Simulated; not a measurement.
CoGe: single point with PBE

CoGe:

```
Ge Co
1.0
     6.25852   -1.89902    0.00000
     6.25852    1.89902    0.00000
    -1.04246    0.00000    4.72670
Ge Co
4 4
Direct
  0.50686 0.51313 0.90364
  0.74438 0.73916 0.22851
  0.16667 0.18384 0.66693
  0.95131 0.96054 0.29611
  0.12165 0.11665 0.12559
  0.37078 0.35481 0.51649
  0.33712 0.33637 0.03162
  0.79883 0.80242 0.72665
```

The cell comes from a database or a generator and needn't be the stable form of this composition.

The cell isn't the ideal one: atoms moved at random, drawn with an rms of 0.05 Å.

- Program: an electronic-structure code
- Task: single point
- Functional: PBE
- Potentials or basis: built-in PAW
- Cutoff: 420 eV (not typed: the program's choice for these potentials)
- k mesh: 7 × 7 × 6
- Occupations: fermi-dirac, width 0.05 eV
- Spin: collinear spin, ferromagnetic start
- Starting moments: [0.0, 0.0, 0.0, 0.0, 2.0, 2.0, 2.0, 2.0] μB

```json
{
  "Pressure": "0.7 GPa",
  "Largest force": "0.464 eV/Å",
  "Band gap on the k mesh": "none (metal or under the smearing width)",
  "Net moment": "1.08 μB per cell",
  "Absolute moment": "1.62 μB per cell",
  "Site moments": "Ge -0.00, -0.01, -0.02; Co -0.11, +0.31, +0.29, +0.71 μB"
}
```

Forces on the atoms (eV/Å):
```
Ge  -0.010 -0.063 -0.114
Ge  -0.164  0.012 -0.380
Ge  -0.253 -0.138 -0.315
Ge   0.026 -0.085  0.199
Co   0.439  0.068  0.136
Co   0.269  0.297  0.012
Co  -0.250  0.069  0.182
Co  -0.058 -0.161  0.280
```

Stress tensor (GPa, compression positive):
```
 0.81  0.44 -0.09
 0.44  0.39 -0.04
-0.09 -0.04  1.04
```

Levels at points of the mesh, in eV from the Fermi level:
Spin up:
```tsv
k point	band 58	band 59	band 60	band 61	band 62	band 63	band 64	band 65	band 66	band 67
(0.00, 0.00, 0.00)	-0.92	-0.70	-0.57	-0.14	0.11	0.17	0.52	0.86	1.50	2.96
(0.00, 0.00, -0.50)	-0.99	-0.91	-0.74	-0.67	-0.27	1.08	1.23	2.25	2.35	2.69
```
Spin down:
```tsv
k point	band 58	band 59	band 60	band 61	band 62	band 63	band 64	band 65	band 66	band 67
(0.00, 0.00, 0.00)	-0.70	-0.38	0.05	0.09	0.27	0.40	0.68	0.97	1.61	3.04
(0.00, 0.00, -0.50)	-0.68	-0.55	-0.44	-0.25	0.12	1.18	1.31	2.28	2.51	2.73
```

Wall time 89 s on 4 threads of Intel(R) Xeon(R) 6975P-C (Granite Rapids) (shared host), peak memory 2 GiB.

Caveat: the starting moments weren't kept.
